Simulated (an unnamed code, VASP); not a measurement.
## Two plane-wave programs on SrTe

```
Sr Te
1.0
     4.09969    0.00000    0.00000
     0.00000    4.09969    0.00000
     0.00000    0.00000    4.09969
Sr Te
1 1
Direct
  0.00000 0.00000 0.00000
  0.50000 0.50000 0.50000
```

Alike in both runs: task single point; functional PBEsol; k mesh 10 × 10 × 10; occupations gaussian, width 0.05 eV; no spin polarisation.

|  | VASP | unnamed code |
| --- | --- | --- |
| version | VASP 6.6.1 | unnamed code |
| potentials or method | VASP PAW PBE potentials, release 64 (Sr_sv, Te) | scalar-relativistic, plane waves, PAW |
| plane-wave cutoff (eV) | 520 | 420 |
| valence electrons in the cell | 16 | 26 |

|  | VASP | unnamed code | unnamed code less VASP |
| --- | --- | --- | --- |
| gap on the k mesh at the Fermi level (eV) | 0.40 | 0.42 | +0.022 |
| least direct gap on the mesh (eV) | 0.40 | 0.42 | +0.022 |
| pressure (GPa) | -2.0 | -2.2 | -0.13 |

The two sets of potentials don't hold the same shells in valence.

Caveats: the PAW data sets were made with another functional, which shifts forces and pressure a little (VASP); spin-orbit coupling is left out, which moves the levels of the heavy elements. A k mesh can miss the band edges.
